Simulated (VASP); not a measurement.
Write the native input for VASP 6.6.1 that does the following.

* Task: relaxation of cell and atoms
* Functional: PBE
* Dispersion: D3(BJ)
* Potentials or basis: VASP PAW PBE potentials, release 64 (Fe, Si)
* Cutoff: 600 eV
* k mesh: 14 × 14 × 8
* Occupations: methfessel-paxton, width 0.1 eV
* Spin: no spin polarisation
* Further INCAR settings: ALGO = Normal; EDIFF = 1e-06; IBRION = 2; EDIFFG = -0.01; NSW = 90; ISIF = 3

The structure of FeSi2 (Linzhiite) lies in POSCAR:

```
FeSi2
1.0
    2.6840000000      0.0000000000      0.0000000000
    0.0000000000      2.6840000000      0.0000000000
    0.0000000000      0.0000000000      5.1280000000
Fe Si
1 2
Direct
    0.0000000000      0.0000000000      0.0000000000
    0.5000000000      0.5000000000      0.2700000000
    0.5000000000      0.5000000000      0.7300000000
```

One way to write it, as run:

INCAR

```
SYSTEM = FeSi2
PREC = Accurate ; ENCUT = 600
EDIFF = 1E-6 ; ISMEAR = 1
SIGMA = 0.1 ; LREAL = .False.
LASPH = .True. ; NELM = 80
ALGO = Normal ; ISIF = 3
LWAVE = .False. ; LCHARG = .False.
GGA = PE ; IVDW = 12
IBRION = 2 ; NSW = 90
EDIFFG = -0.01
```

KPOINTS

```
Automatic mesh
0
Gamma
  14 14 8
  0 0 0
```

Potentials or basis: VASP PAW PBE potentials, release 64 (Fe, Si).

Launch:

```sh
$ cat potpaw_PBE.64/Fe/POTCAR potpaw_PBE.64/Si/POTCAR > POTCAR
$ mpirun -np 1 vasp_std > vasp.out
```

Results of the run:

| Item | Value |
| --- | --- |
| Relaxed volume | 12.13 Å³/atom |
| Relaxed cell | a = 2.671 Å, b = 2.671 Å, c = 5.101 Å, α = 90.00°, β = 90.00°, γ = 90.00° |
| Space group after relaxing (to 0.05 Å) | P4/mmm (No. 123) |
| Energy gained by relaxing | 4.5 meV/atom |
| Ionic steps | 8 |
| Pressure after relaxing | 0.0 GPa |
| Band gap on the k mesh | none (metal or under the smearing width) |
| Dispersion energy per atom | -0.451 eV |

Caveat: pairwise dispersion overbinds metals, which lowers pressure and volume.

Wall time 2.7 min on 1 thread of Intel(R) Xeon(R) Platinum 8488C (Sapphire Rapids) (shared host), peak memory 0.26 GiB.
